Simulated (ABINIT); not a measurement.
# AlAs (F-43m) in ABINIT: notebook

Aim: see how the results for AlAs move with the level of theory and the settings. Levels: PBEsol, LDA, PBE. Tasks: single point.

Everything below comes from runs of ABINIT 10.8.3 (patched build). Logs are shortened: lines on timing, memory, paths and dates and some standing lists are left out, and cuts for length are marked. The log counts tension as positive stress, the text compression.

### 1 The structure

It takes space group F-43m (No. 216, cubic). Conventional cell: a = 5.661 Å, b = 5.661 Å, c = 5.661 Å, α = 90.00°, β = 90.00°, γ = 90.00°. Around As (site symmetry -43m) lie 4 Al at 2.45 Å. Al (site symmetry -43m) is surrounded by 4 As at 2.45 Å.

### 2 Single point, PBEsol

Contents of run.abi:

```
# Pseudopotentials
pp_dirpath "./"
pseudos "As.upf, Al.upf"

# Structure
acell 4.0027900669 4.0027900669 4.0027900669 Angstrom
rprim
     0.0000000000     0.7071067812     0.7071067812
     0.7071067812     0.0000000000     0.7071067812
     0.7071067812     0.7071067812     0.0000000000
ntypat 2
znucl 33 13
natom 2
typat 1 2
xred
     0.7500000000     0.7500000000     0.7500000000
     0.0000000000     0.0000000000     0.0000000000

# Plane-wave basis
ecut 38.0

# k points
kptopt 1
ngkpt 6 6 6
nshiftk 1
shiftk 0.0 0.0 0.0

# Exchange and correlation
ixc -116133

# Bands and occupations
nband 13
occopt 3
tsmear 0.05 eV

# SCF cycle
nstep 100
tolvrs 1.0e-10

# Output
iomode 3
prtwf 0
prtden 0
prteig 0
prtebands 0
enunit 1
prtvol 2
```

Potentials or basis: PseudoDojo NC SR PBEsol v0.4.1 standard.

The run is started by

```sh
> abinit run.abi > log 2>&1
```

run.abo:

```text
.Version 10.8.3 of ABINIT
 Symmetries : space group F-4 3 m (#216); Bravais cF (face-center cubic)
================================================================================
 Values of the parameters that define the memory need of the present run
     intxc =       0    ionmov =       0      iscf =       7    lmnmax =       6
     lnmax =       6     mgfft =      45  mpssoang =       3    mqgrid =    3001
     natom =       2  nloc_mem =       1    nspden =       1   nspinor =       1
    nsppol =       1      nsym =      24    n1xccc =    2501    ntypat =       2
    occopt =       3   xclevel =       2
       mpw =        3455          nfft =       91125          nkpt =          16
================================================================================
================================================================================

--------------------------------------------------------------------------------
------------- Echo of variables that govern the present computation ------------
--------------------------------------------------------------------------------
 -outvars: echo values of preprocessed input variables --------
            acell      7.5641769659E+00  7.5641769659E+00  7.5641769659E+00 Bohr
              amu      7.49215900E+01  2.69815390E+01
             ecut      3.80000000E+01 Hartree
           enunit           1
              ixc     -116133
         kptrlatt        6    0    0      0    6    0      0    0    6
          kptrlen      4.53850618E+01
            natom           2
            nband          13
            ngfft          45      45      45
             nkpt          16
            nstep         100
             nsym          24
           ntypat           2
           occopt           3
           prtden           0
        prtebands           0
           prteig           0
           prtvol           2
            prtwf           0
            rprim      0.0000000000E+00  7.0710678120E-01  7.0710678120E-01
                       7.0710678120E-01  0.0000000000E+00  7.0710678120E-01
                       7.0710678120E-01  7.0710678120E-01  0.0000000000E+00
          spgroup         216
           tolvrs      1.00000000E-10
           tsmear      1.83746611E-03 Hartree
            typat      1  2
           xangst      4.2456000000E+00  4.2456000000E+00  4.2456000000E+00
                       0.0000000000E+00  0.0000000000E+00  0.0000000000E+00
            xcart      8.0230212402E+00  8.0230212402E+00  8.0230212402E+00
                       0.0000000000E+00  0.0000000000E+00  0.0000000000E+00
             xred      7.5000000000E-01  7.5000000000E-01  7.5000000000E-01
                       0.0000000000E+00  0.0000000000E+00  0.0000000000E+00
            znucl       33.00000   13.00000

================================================================================

 chkinp: Checking input parameters for consistency.

================================================================================
== DATASET  1 ==================================================================

--- !DatasetInfo
iteration_state: {dtset: 1, }
dimensions: {natom: 2, nkpt: 16, mband: 13, nsppol: 1, nspinor: 1, nspden: 1, mpw: 3455, }
cutoff_energies: {ecut:  38.0, pawecutdg:  -1.0, }
electrons: {nelect:   1.80000000E+01, charge:   0.00000000E+00, occopt:   3.00000000E+00, tsmear:   1.83746611E-03, }
meta: {optdriver: 0, ionmov: 0, optcell: 0, iscf: 7, paral_kgb: 0, }
...

 Real(R)+Recip(G) space primitive vectors, cartesian coordinates (Bohr,Bohr^-1):
 R(1)=  0.0000000  5.3486808  5.3486808  G(1)= -0.0934810  0.0934810  0.0934810
 R(2)=  5.3486808  0.0000000  5.3486808  G(2)=  0.0934810 -0.0934810  0.0934810
 R(3)=  5.3486808  5.3486808  0.0000000  G(3)=  0.0934810  0.0934810 -0.0934810
 Unit cell volume ucvol=  3.0603426E+02 bohr^3
 Angles (23,13,12)=  6.00000000E+01  6.00000000E+01  6.00000000E+01 degrees

 getcut: wavevector=  0.0000  0.0000  0.0000  ngfft=  45  45  45
         ecut(hartree)=     38.000   => boxcut(ratio)=   2.09621

--- Pseudopotential description ------------------------------------------------
- pspini: atom type   1  psp file is ./As.upf
12 -116133 2 -1 1342                          pspcod,pspxc,lmax,lloc,mmax
     nproj     2     2     2

- pspini: atom type   2  psp file is ./Al.upf
12 -116133 2 -1 1876                          pspcod,pspxc,lmax,lloc,mmax
     nproj     2     2     2

[... 103 lines left out ...]
  1.33E-14 1.84E-14 6.07E-11 2.37E-07 7.55E-06
   0.5000  0.5000  0.0000    1  5.92637E-09 kpt; spin; max resid(k); each band:
  1.09E-14 1.64E-15 1.50E-15 6.19E-15 9.12E-16 1.14E-14 8.96E-15 2.00E-14
  1.99E-14 1.70E-14 1.38E-14 6.57E-12 5.93E-09
   0.5000  0.3333  0.1667    1  1.29702E-07 kpt; spin; max resid(k); each band:
  9.37E-15 6.26E-15 6.57E-15 6.48E-15 3.19E-15 2.81E-14 1.46E-14 1.31E-14
  1.31E-14 1.79E-14 3.61E-14 4.04E-14 1.30E-07
  -0.3333  0.3333  0.1667    1  7.37626E-08 kpt; spin; max resid(k); each band:
  8.45E-15 1.12E-14 1.38E-15 6.20E-15 5.04E-15 2.07E-14 1.42E-14 1.04E-14
  8.12E-15 2.35E-14 3.01E-14 3.25E-10 7.38E-08
  -0.3333  0.5000  0.1667    1  5.29141E-12 kpt; spin; max resid(k); each band:
  1.02E-14 1.02E-14 1.36E-15 6.27E-15 4.51E-15 1.84E-14 1.32E-14 2.03E-15
  1.56E-14 1.94E-14 1.68E-14 6.29E-14 5.29E-12
 reduced coordinates (array xred) for    2 atoms
       0.750000000000      0.750000000000      0.750000000000
       0.000000000000      0.000000000000      0.000000000000
 rms dE/dt=  5.9500E-30; max dE/dt=  8.4145E-30; dE/dt below (all hartree)
    1       0.000000000000      0.000000000000      0.000000000000
    2      -0.000000000000     -0.000000000000      0.000000000000

 cartesian coordinates (angstrom) at end:
    1      4.24560000003749     4.24560000003749     4.24560000003749
    2      0.00000000000000     0.00000000000000     0.00000000000000

 cartesian forces (hartree/bohr) at end:
    1      0.00000000000000     0.00000000000000    -0.00000000000000
    2     -0.00000000000000    -0.00000000000000     0.00000000000000
 frms,max,avg= 7.5310963E-31 1.1798960E-30   0.000E+00  0.000E+00  0.000E+00 h/b

 cartesian forces (eV/Angstrom) at end:
    1      0.00000000000000     0.00000000000000    -0.00000000000000
    2     -0.00000000000000    -0.00000000000000     0.00000000000000
 frms,max,avg= 3.8726454E-29 6.0672693E-29   0.000E+00  0.000E+00  0.000E+00 e/A
 length scales=  7.564176965945  7.564176965945  7.564176965945 bohr
              =  4.002790066900  4.002790066900  4.002790066900 angstroms
 Fermi (or HOMO) energy (eV) =   4.45085   Average Vxc (eV)=  -9.45958
 Eigenvalues (   eV  ) for nkpt=  16  k points:
 kpt#   1, nband= 13, wtk=  0.00463, kpt=  0.0000  0.0000  0.0000 (reduced coord)
 -30.67963  -30.67963  -30.67963  -30.66776  -30.66776   -8.10625    3.78928    3.78928
   3.78928    5.73847    8.05416    8.05416    8.05416
 kpt#   2, nband= 13, wtk=  0.03704, kpt=  0.1667  0.0000  0.0000 (reduced coord)
 -30.67953  -30.67914  -30.67914  -30.66735  -30.66735   -7.83784    1.66974    3.52549
   3.52549    6.54130    8.49004    8.49004    8.92413
 kpt#   3, nband= 13, wtk=  0.03704, kpt=  0.3333  0.0000  0.0000 (reduced coord)
 -30.67923  -30.67868  -30.67868  -30.66728  -30.66728   -7.15833   -0.72996    3.12493
   3.12493    6.08785    8.61490    8.61490   11.16749
 kpt#   4, nband= 13, wtk=  0.01852, kpt=  0.5000  0.0000  0.0000 (reduced coord)
 -30.67898  -30.67843  -30.67843  -30.66730  -30.66730   -6.68467   -1.81038    2.96359
   2.96359    5.86077    8.42648    8.42648   11.37597
 kpt#   5, nband= 13, wtk=  0.02778, kpt=  0.1667  0.1667  0.0000 (reduced coord)
 -30.67965  -30.67901  -30.67901  -30.66767  -30.66739   -7.74720    1.76289    3.00004
   3.00004    7.02269    7.65110    9.38729    9.38729
 kpt#   6, nband= 13, wtk=  0.11111, kpt=  0.3333  0.1667  0.0000 (reduced coord)
 -30.67945  -30.67842  -30.67837  -30.66761  -30.66690   -7.19316   -0.07619    2.34749
[... 16 lines left out ...]
 kpt#  12, nband= 13, wtk=  0.05556, kpt= -0.3333  0.3333  0.0000 (reduced coord)
 -30.67930  -30.67825  -30.67803  -30.66768  -30.66709   -6.27340   -1.27059    0.22698
   2.24648    6.29847   10.05681   11.05972   11.34768
 kpt#  13, nband= 13, wtk=  0.01389, kpt=  0.5000  0.5000  0.0000 (reduced coord)
 -30.68032  -30.67707  -30.67707  -30.66768  -30.66623   -6.13741   -1.64987    1.60404
   1.60404    5.11086    6.01434   14.05104   14.05104
 kpt#  14, nband= 13, wtk=  0.11111, kpt=  0.5000  0.3333  0.1667 (reduced coord)
 -30.67940  -30.67829  -30.67800  -30.66764  -30.66691   -6.63306   -0.86333    1.04287
   2.12738    7.38049    8.28874    8.87914   11.67494
 kpt#  15, nband= 13, wtk=  0.11111, kpt= -0.3333  0.3333  0.1667 (reduced coord)
 -30.67881  -30.67838  -30.67749  -30.66736  -30.66675   -6.27297   -1.34311    0.58484
   1.74246    7.64880    8.31131   10.45321   11.14128
 kpt#  16, nband= 13, wtk=  0.05556, kpt= -0.3333  0.5000  0.1667 (reduced coord)
 -30.67960  -30.67807  -30.67714  -30.66777  -30.66671   -6.11310   -1.40619    0.82486
   1.07017    6.86842    7.85250   10.84887   11.57665
 Total charge density [el/Bohr^3]
)     Maximum=    2.3986E+00  at reduced coord.    0.7333    0.7556    0.8444
)Next maximum=    2.3986E+00  at reduced coord.    0.6667    0.7556    0.8444
)     Minimum=    1.6390E-03  at reduced coord.    0.0000    0.0000    0.0000
)Next minimum=    2.4092E-03  at reduced coord.    0.0222    0.0000    0.0000
   Integrated=    1.8000E+01

--- !EnergyTerms
iteration_state     : {dtset: 1, }
comment             : Components of total free energy in Hartree
kinetic             :  7.69449794089373E+01
hartree             :  3.74318475185543E+01
xc                  : -2.45974496603920E+01
Ewald energy        : -5.35193629849963E+01
psp_core            :  1.73372628126885E+00
local_psp           : -9.45423865991779E+01
non_local_psp       : -5.17355653698402E+01
internal            : -1.08284211405646E+02
'-kT*entropy'       : -2.70118613066447E-09
total_energy        : -1.08284211408347E+02
total_energy_eV     : -2.94656350097400E+03
band_energy         : -1.15355571963256E+01
...

 Cartesian components of stress tensor (hartree/bohr^3)
  sigma(1 1)=  1.04307242E-05  sigma(3 2)=  0.00000000E+00
  sigma(2 2)=  1.04307242E-05  sigma(3 1)=  0.00000000E+00
  sigma(3 3)=  1.04307242E-05  sigma(2 1)=  0.00000000E+00

-Cartesian components of stress tensor (GPa)         [Pressure= -3.0688E-01 GPa]
- sigma(1 1)=  3.06882500E-01  sigma(3 2)=  0.00000000E+00
- sigma(2 2)=  3.06882500E-01  sigma(3 1)=  0.00000000E+00
- sigma(3 3)=  3.06882500E-01  sigma(2 1)=  0.00000000E+00

== END DATASET(S) ==============================================================
================================================================================

 -outvars: echo values of variables after computation  --------
            acell      7.5641769659E+00  7.5641769659E+00  7.5641769659E+00 Bohr
           etotal     -1.0828421141E+02
            fcart      3.9329867470E-31  3.9329867470E-31 -1.1798960241E-30
                      -3.9329867470E-31 -3.9329867470E-31  1.1798960241E-30
            rprim      0.0000000000E+00  7.0710678120E-01  7.0710678120E-01
                       7.0710678120E-01  0.0000000000E+00  7.0710678120E-01
                       7.0710678120E-01  7.0710678120E-01  0.0000000000E+00
           strten      1.0430724153E-05  1.0430724153E-05  1.0430724153E-05
                       0.0000000000E+00  0.0000000000E+00  0.0000000000E+00
           xangst      4.2456000000E+00  4.2456000000E+00  4.2456000000E+00
                       0.0000000000E+00  0.0000000000E+00  0.0000000000E+00
             xred      7.5000000000E-01  7.5000000000E-01  7.5000000000E-01
                       0.0000000000E+00  0.0000000000E+00  0.0000000000E+00
 Calculation completed.
```

Run time: 21 s. Hardware: 1 thread of Arm Neoverse V2, shared host; peak memory 0.1 GiB.

Results:

```yaml
Free_energy: -2946.5635 eV
Pressure: -0.3 GPa
Band_gap_on_the_k_mesh: 1.32 eV, indirect (least direct gap 1.95 eV)
Valence_electrons_inside_the_program's_atomic_spheres: As 12.43; Al 0.89
```

### 3 Single point, LDA

Contents of run.abi:

```
pp_dirpath "./"
pseudos "As.upf, Al.upf"

acell 3*1.0
rprim
     0.0000000000     5.3486808231     5.3486808231
     5.3486808231     0.0000000000     5.3486808231
     5.3486808231     5.3486808231     0.0000000000
ntypat 2
znucl 33 13
natom 2
typat 1 2
xred
     0.7500000000     0.7500000000     0.7500000000
     0.0000000000     0.0000000000     0.0000000000

ecut 34.0

kptopt 1
ngkpt 6 6 6
nshiftk 1
shiftk 0.0 0.0 0.0

ixc 7

nband 13
occopt 3
tsmear 0.05 eV

nstep 100
tolvrs 1.0e-10

iomode 3
prtwf 0
prteig 0
prtebands 0
enunit 2
prtvol 2
prtden 1
prtvha 1
prtvclmb 1
prtpot 1
prtelf 1
```

Potentials or basis: PseudoDojo NC SR LDA v0.4.1 standard.

The run is started by

```sh
> abinit run.abi > log 2>&1
```

Run time: 19 s. Hardware: 1 thread of Arm Neoverse V1, shared host; peak memory 0.07 GiB.

Results (log left out):

```
Free energy                                           : -2948.7388 eV
Band gap on the k mesh                                : 1.35 eV, indirect (least direct gap 1.83 eV)
Valence electrons inside the program's atomic spheres : As 12.44; Al 0.90
```

Levels at points of the mesh, in eV from the valence-band top:
```csv
k point,band 5,band 6,band 7,band 8,band 9,band 10,band 11,band 12,band 13
"(0.00, 0.00, 0.00)",-34.59,-11.92,0.00,0.00,0.00,1.83,4.26,4.26,4.26
"(0.50, 0.00, 0.00)",-34.60,-10.51,-5.59,-0.82,-0.82,2.01,4.66,4.66,7.60
"(0.50, 0.50, 0.00)",-34.59,-9.97,-5.44,-2.17,-2.17,1.35,2.21,10.20,10.20
```

Caveat: the cutoff is too short for stress, so the log's stress isn't used. A hybrid or GW would open this gap; LDA tends to underestimate it.

### 4 Single point, PBE

Contents of run.abi:

```
# Pseudopotentials
pp_dirpath "./"
pseudos "As.upf, Al.upf"

# Structure
acell 7.5641769609 7.5641769609 7.5641769609
rprim
     0.0000000000     0.7071067812     0.7071067812
     0.7071067812     0.0000000000     0.7071067812
     0.7071067812     0.7071067812     0.0000000000
ntypat 2
znucl 33 13
natom 2
typat 1 2
xred
     0.7500000000     0.7500000000     0.7500000000
     0.0000000000     0.0000000000     0.0000000000

# Plane-wave basis
ecut 38.0

# k points
kptopt 1
ngkpt 6 6 6
nshiftk 1
shiftk 0.0 0.0 0.0

# Exchange and correlation
ixc 11

# Bands and occupations
nband 13
occopt 3
tsmear 0.05 eV

# SCF cycle
nstep 100
tolvrs 1.0e-10

# Output
iomode 3
prtwf 0
prtden 0
prteig 0
prtebands 0
enunit 2
```

Potentials or basis: PseudoDojo NC SR PBE v0.4.1 standard.

The run is started by

```sh
> abinit run.abi > log 2>&1
```

run.abo:

```text
.Version 10.8.3 of ABINIT
 Symmetries : space group F-4 3 m (#216); Bravais cF (face-center cubic)
================================================================================
 Values of the parameters that define the memory need of the present run
     intxc =       0    ionmov =       0      iscf =       7    lmnmax =       6
     lnmax =       6     mgfft =      45  mpssoang =       3    mqgrid =    3001
     natom =       2  nloc_mem =       1    nspden =       1   nspinor =       1
    nsppol =       1      nsym =      24    n1xccc =    2501    ntypat =       2
    occopt =       3   xclevel =       2
       mpw =        3455          nfft =       91125          nkpt =          16
================================================================================
================================================================================

--------------------------------------------------------------------------------
------------- Echo of variables that govern the present computation ------------
--------------------------------------------------------------------------------
 -outvars: echo values of preprocessed input variables --------
            acell      7.5641769609E+00  7.5641769609E+00  7.5641769609E+00 Bohr
              amu      7.49215900E+01  2.69815390E+01
             ecut      3.80000000E+01 Hartree
           enunit           2
              ixc          11
         kptrlatt        6    0    0      0    6    0      0    0    6
          kptrlen      4.53850618E+01
            natom           2
            nband          13
            ngfft          45      45      45
[... 173 lines left out ...]
kinetic             :  7.70070801917349E+01
hartree             :  3.74612056163186E+01
xc                  : -2.48545016665001E+01
Ewald energy        : -5.35193630206921E+01
psp_core            :  1.94039164683919E+00
local_psp           : -9.46058208797658E+01
non_local_psp       : -5.18480583573481E+01
internal            : -1.08419066469413E+02
'-kT*entropy'       : -9.26078192669103E-10
total_energy        : -1.08419066470339E+02
total_energy_eV     : -2.95023309415309E+03
band_energy         : -1.16694200981170E+01
...

 Cartesian components of stress tensor (hartree/bohr^3)
  sigma(1 1)= -5.91107488E-05  sigma(3 2)=  0.00000000E+00
  sigma(2 2)= -5.91107488E-05  sigma(3 1)=  0.00000000E+00
  sigma(3 3)= -5.91107488E-05  sigma(2 1)=  0.00000000E+00

-Cartesian components of stress tensor (GPa)         [Pressure=  1.7391E+00 GPa]
- sigma(1 1)= -1.73909827E+00  sigma(3 2)=  0.00000000E+00
- sigma(2 2)= -1.73909827E+00  sigma(3 1)=  0.00000000E+00
- sigma(3 3)= -1.73909827E+00  sigma(2 1)=  0.00000000E+00

== END DATASET(S) ==============================================================
================================================================================

 -outvars: echo values of variables after computation  --------
            acell      7.5641769609E+00  7.5641769609E+00  7.5641769609E+00 Bohr
           etotal     -1.0841906647E+02
            fcart     -0.0000000000E+00 -0.0000000000E+00 -0.0000000000E+00
                      -0.0000000000E+00 -0.0000000000E+00 -0.0000000000E+00
            rprim      0.0000000000E+00  7.0710678120E-01  7.0710678120E-01
                       7.0710678120E-01  0.0000000000E+00  7.0710678120E-01
                       7.0710678120E-01  7.0710678120E-01  0.0000000000E+00
           strten     -5.9110748830E-05 -5.9110748830E-05 -5.9110748830E-05
                       0.0000000000E+00  0.0000000000E+00  0.0000000000E+00
           xangst      4.2455999972E+00  4.2455999972E+00  4.2455999972E+00
                       0.0000000000E+00  0.0000000000E+00  0.0000000000E+00
             xred      7.5000000000E-01  7.5000000000E-01  7.5000000000E-01
                       0.0000000000E+00  0.0000000000E+00  0.0000000000E+00
 Calculation completed.
```

Wall time 22 s (1 thread of Arm Neoverse V2, shared host); peak memory 0.09 GiB.

What came out:

| Quantity | Value |
| --- | --- |
| Free energy | -2950.2331 eV |
| Band gap on the k mesh | 1.44 eV, indirect (least direct gap 2.04 eV) |
| Valence electrons inside the program's atomic spheres | As 12.43; Al 0.90 |

Levels at points of the mesh, in eV from the valence-band top:
```csv
k point,band 5,band 6,band 7,band 8,band 9,band 10,band 11,band 12,band 13
"(0.00, 0.00, 0.00)",-34.45,-11.87,0.00,0.00,0.00,2.05,4.29,4.29,4.29
"(0.50, 0.00, 0.00)",-34.45,-10.45,-5.57,-0.82,-0.82,2.14,4.69,4.69,7.76
"(0.50, 0.50, 0.00)",-34.44,-9.90,-5.43,-2.17,-2.17,1.44,2.30,10.33,10.33
```

Caveat: the cutoff is too short for stress, so the log's stress isn't used. A hybrid or GW would open this gap; PBE tends to underestimate it.

### 5 The runs side by side

```csv
level,potentials or basis,cutoff (eV),gap on the mesh (eV)
PBEsol,PseudoDojo NC SR PBEsol v0.4.1 standard,1034,1.32
LDA,PseudoDojo NC SR LDA v0.4.1 standard,925,1.35
PBE,PseudoDojo NC SR PBE v0.4.1 standard,1034,1.44
```

Alike in all rows: task single point; no spin polarisation; cell as given; k mesh 6 × 6 × 6; smearing fermi-dirac 0.05 eV.

Total energies depend on the potentials used, so only differences within one code and one set of settings carry meaning.
